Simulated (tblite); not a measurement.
Settings test, tblite on CuCl

Simulated with tblite 0.8.0. This is a test of settings. The cell began as a measured structure and was relaxed with r2SCAN in plane waves (unnamed code). All runs are without spin polarisation.

Space group P6_3mc (No. 186), hexagonal; a = 3.764 Å, c = 6.267 Å in the conventional setting, 19.22 Å³ an atom. Around Cu lie 4 Cl at 2.30–2.33 Å; around Cl lie 4 Cu at 2.30–2.33 Å.

The base run uses GFN2-xTB on a cluster of 72 atoms.

```python
import json
from ase import Atoms
from ase.build import make_supercell
from ase.units import Bohr, GPa, Hartree
from tblite.interface import Calculator

atoms = Atoms(['Cu', 'Cu', 'Cl', 'Cl'],
              cell=[[3.76367988, 0.0, 0.0], [-1.88183994, 3.25944239, 0.0], [0.0, 0.0, 6.26716468]],
              scaled_positions=[[0.333333333, 0.666666667, 0.00904096], [0.666666667, 0.333333333, 0.50904096], [0.333333333, 0.666666667, 0.37595904], [0.666666667, 0.333333333, 0.87595904]],
              pbc=True)
cluster = make_supercell(atoms, [[3, 0, 0], [0, 3, 0], [0, 0, 2]])
calc = Calculator('GFN2-xTB', cluster.numbers, cluster.positions / Bohr, lattice=cluster.cell[:] / Bohr, periodic=cluster.pbc)
calc.set('temperature', 0.02 / Hartree)
calc.set('max-iter', 150)
res = calc.singlepoint()
levels = res.get('orbital-energies') * Hartree
nv = round(res.get('orbital-occupations').sum() / 2)
cells = len(cluster) // len(atoms)
out = {'energy_per_cell': res.get('energy') * Hartree / cells, 'homo': levels[nv - 1], 'lumo': levels[nv],
       'stress': (-res.get('virial') * Hartree / cluster.get_volume() / GPa).tolist(), 'charges': res.get('charges')[:len(atoms)].tolist(), 'electrons': 2 * nv / cells}
json.dump(out, open('results.json', 'w'))
for key, value in out.items():
    print(key, value)
```

Command: `python run.py`. It took 6 s on 1 thread of Arm Neoverse V2 (shared host), peak memory 0.15 GiB.

It converged with a gap of 2.65 eV and a pressure of -1.82 GPa (positive in compression). xTB was fitted to molecules, so gaps, charges and pressures of solids can be far off.

Each further run moved one setting: accuracy (scale of the thresholds); mixer-damping (damping of the charge mixer); temperature (electronic temperature in eV); cluster (size of the cluster in conventional cells). Changes are from the base run, which isn't itself converged in every setting; energies of another Hamiltonian, functional, basis or charge aren't compared, and those at a high electronic temperature are mostly its entropy term.

```csv
setting,how it ended,gap change (eV),energy change (meV/atom),pressure change (GPa),time (s)
accuracy = 10.0,converged,0.00,0.0,0.00,5
mixer-damping = 0.7,converged,0.00,0.0,0.00,5.8
accuracy = 0.01,converged,0.00,0.0,0.00,6.1
temperature = 2.0 (poor on purpose),converged,2.57,-1815.3,5.37,6.7
cluster = 1x1x1 (poor on purpose),not converged,–,–,–,0.88
```

accuracy = 10.0 changes nothing that matters here. mixer-damping = 0.7 changes nothing that matters here. accuracy = 0.01 changes nothing that matters here. With cluster = 1x1x1 the cycle ended unconverged.

The end of the log, shortened, for cluster = 1x1x1:

```
    142                     NaN             NaN        Infinity
    143                     NaN             NaN        Infinity
    144                     NaN             NaN        Infinity
    145                     NaN             NaN        Infinity
    146                     NaN             NaN        Infinity
    147                     NaN             NaN        Infinity
    148                     NaN             NaN        Infinity
    149                     NaN             NaN        Infinity
    150                     NaN             NaN        Infinity
------------------------------------------------------------
 total:                                   0.375 sec
tblite.exceptions.TBLiteRuntimeError: SCF not converged in 150 cycles
```
